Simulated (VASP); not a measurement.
GaP:

```
Ga P
1.0
     3.84172    0.00000    0.00000
    -1.92086    3.32703    0.00000
     0.00000    0.00000    6.33293
Ga P
2 2
Direct
  0.66667 0.33333 0.50005
  0.33333 0.66667 0.00005
  0.66667 0.33333 0.87395
  0.33333 0.66667 0.37395
```

Measurements of this composition are mostly on another form, of space group No. 216.

* Program: VASP 6.6.1
* Task: relaxation of cell and atoms
* Functional: LDA
* Potentials or basis: VASP PAW LDA potentials, release 64 (Ga_d, P)
* Cutoff: 520 eV
* k mesh: 9 × 9 × 6
* Occupations: gaussian, width 0.02 eV
* Spin: no spin polarisation

At the start: pressure -2.7 GPa; volume 20.24 Å³/atom.

Q: Where does the relaxation end?

A: Over 13 steps the energy falls by 5.4 meV/atom and the volume is 19.60 Å³/atom (-3.2 %); space group P6_3mc (No. 186, to 0.05 Å).

The path:
```csv
step,energy change (eV),largest force (eV/Å),pressure (GPa),volume (Å³)
1,0.0000,0.0085,-2.71,80.94
2,-0.0144,0.0213,1.68,77.00
3,-0.0217,0.0096,-0.01,78.42
4,-0.0217,0.0102,0.04,78.38
5,-0.0217,0.0014,-0.06,78.42
6,-0.0217,0.0037,0.01,78.41
7,-0.0217,0.0016,-0.02,78.42
8,-0.0217,0.0030,-0.02,78.42
9,-0.0217,0.0001,-0.03,78.40
10,-0.0217,0.0033,0.02,78.38
11,-0.0217,0.0007,-0.02,78.40
12,-0.0217,0.0022,0.04,78.39
13,-0.0217,0.0003,0.01,78.39
```

Final structure:
```
CELL_PARAMETERS angstrom
3.80001 0.00000 0.00000
-1.90001 3.29091 0.00000
0.00000 0.00000 6.26872
ATOMIC_POSITIONS crystal
Ga 0.66667 0.33333 0.50013
Ga 0.33333 0.66667 0.00013
P 0.66667 0.33333 0.87387
P 0.33333 0.66667 0.37387
```

Caveat: an odd mesh through Γ misses points on the zone boundary, where band edges often lie.

Time and hardware: the LDA cell relaxation behind this (4 atoms in its input) took 4.6 min (wall time) on one MPI rank of Intel Xeon 6975P-C (Granite Rapids). The command was `mpirun -np 1 vasp_std > vasp.out`. The host was shared, so the time is rough.
